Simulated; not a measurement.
Te$_{2}$Mo: O interstitial

Level of theory: DFT PBE, scalar-relativistic, plane waves, PAW. Settings: 420 eV cutoff, 2×2×2 k-mesh, Gaussian smearing of 0.01 eV, collinear spin in charge -1 alone.

Host crystal, relaxed:

```xyz
6
Lattice="3.5567 0.0000 0.0000 -1.7783 3.0802 0.0000 0.0000 0.0000 15.3316" Properties=species:S:1:pos:R:3 pbc="T T T"
Te    0.0000    2.0534    9.6907
Te    1.7783    1.0267    2.0248
Te    1.7783    1.0267    5.6410
Te    0.0000    2.0534   13.3068
Mo    0.0000    2.0534    3.8329
Mo    1.7783    1.0267   11.4987
```

Supercell of 42 atoms, rows in host cell vectors: 1 -2 0; 2 3 0; 0 0 1. Atoms relax at the host's cell, keeping the symmetry that the supercell leaves at the site. The cell is small, so energies carry finite-size errors of tenths of an eV. The host's Kohn–Sham gap is 0.97 eV. Atoms are taken from and returned to the elements' standard states. Charged cells are corrected for image charges with the computed static dielectric tensor (mean 15.4) and aligned with the host's potential at far atoms (alignment terms reach 0.61 eV; the program doubts the alignment in some charges, where it is up to 0.61 eV). No band-filling term is added, and the Fermi level counts from the host's valence band top.

Spin-orbit coupling is left out, which matters for the bands and energies of heavy elements.

Defect: O interstitial at (0.000, 0.000, 0.000) of the host cell.

Q: What is the formation energy of the neutral defect?

A: 1.55 eV.

Q: Does the neutral defect carry a moment, and how do its surroundings relax?

A: The neutral run had no spin polarisation, so a moment wasn't tested. The nearest neighbours before are 6 Te at 2.88 Å; after relaxation the atoms near the site are 6 Te at 2.63 Å; the largest move is 0.34 Å.

Q: Charges 0, -1, -2 were computed. Which is stable where in the gap?

A: Among the charges computed the stable one is 0 at the valence band top, changing to -1 at 0.14 eV, changing to -2 at 0.14 eV. Other sites of the defect weren't tried. Levels between neighbouring charges: (0/-1) 0.14 eV, (-1/-2) 0.14 eV.

Time and hardware: 7 of the runs behind this took 3.3 s to 6.1 min of wall time each (median 54 s), on 1 to 4 threads of Arm Neoverse V2 or virtual AMD Turin (Zen 5), where recorded. Of these: PBE single point (42 atoms), 54 s on 4 threads; PBE relaxation (3 runs, 43 atoms), 2.1 to 6.1 min each on 4 threads. Launch command of the longest: `dft run input.yaml --threads 4 --pin off --max-ram 10240MiB --backend cpu --events-out ev --progress --plain --runs-dir out`. This isn't a like-for-like benchmark. Some machines were shared, and the program was a development build.
